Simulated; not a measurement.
Runs of the program on Li. It takes space group Im-3m (No. 229, cubic). Conventional cell: a = 3.509 Å, b = 3.509 Å, c = 3.509 Å, α = 90.00°, β = 90.00°, γ = 90.00°. Around Li (site symmetry m-3m) lie 8 Li at 3.04 Å.

```csv
task,level,cell,k mesh,cutoff (eV),smearing,basis error allowed,mesh quality,gap on the mesh (eV),pressure (GPa),relaxed volume (Å³/atom)
relaxation of cell and atoms,PBEsol,relaxed,11 × 11 × 11,-,fermi-dirac 0.05 eV,0.001 eV/atom,not flagged,-,0.0,20.16
single point,PBE,as given,6 × 6 × 6,52,fermi-dirac 0.04 eV,0.003 eV/atom,coarse,none,(b),-
single point,PBE,as given,11 × 11 × 11,67,gaussian 0.017 eV,0.001 eV/atom,not flagged,none,-0.8,-
single point,LDA,as given,11 × 11 × 11,68,gaussian 0.05 eV,0.001 eV/atom,not flagged,none,-1.6,-
relaxation of cell and atoms,RPBE+D3(BJ),relaxed,11 × 11 × 11,-,fermi-dirac 0.05 eV,0.001 eV/atom,not flagged,none,0.0,(a)
```

Alike in all rows: potentials or basis all-electron LAPW, scalar-relativistic; no spin polarisation.

Question: Fill in the values left out.

Answer: (a) 11.94; (b) -0.7.

Caveats: some runs use coarse meshes; the k mesh is thin for a metal, which can move the energy by tens of meV per atom (some runs); the volume moved by over 15 % (some runs); the volume moved by -45 % from the deposited cell, more than functionals usually miss (some runs); pairwise dispersion overbinds metals, which lowers pressure and volume (some runs).

A gap of «none» marks a metal or a gap under the smearing width.

Wall times: PBE single point (2 runs), 0.31 to 0.76 s each; LDA single point, 0.81 s; PBEsol cell relaxation, 1.8 s; RPBE+D3(BJ) cell relaxation, 3.9 s. They ran on one thread of Intel Xeon at 2.7 GHz. Launch command: `dft run input.yaml --threads 1 --pin off --max-ram 3072MiB --backend cpu --events-out ev --progress --plain --runs-dir out`. This isn't a like-for-like benchmark. The hosts were shared, so the times are rough. The program was a development build.
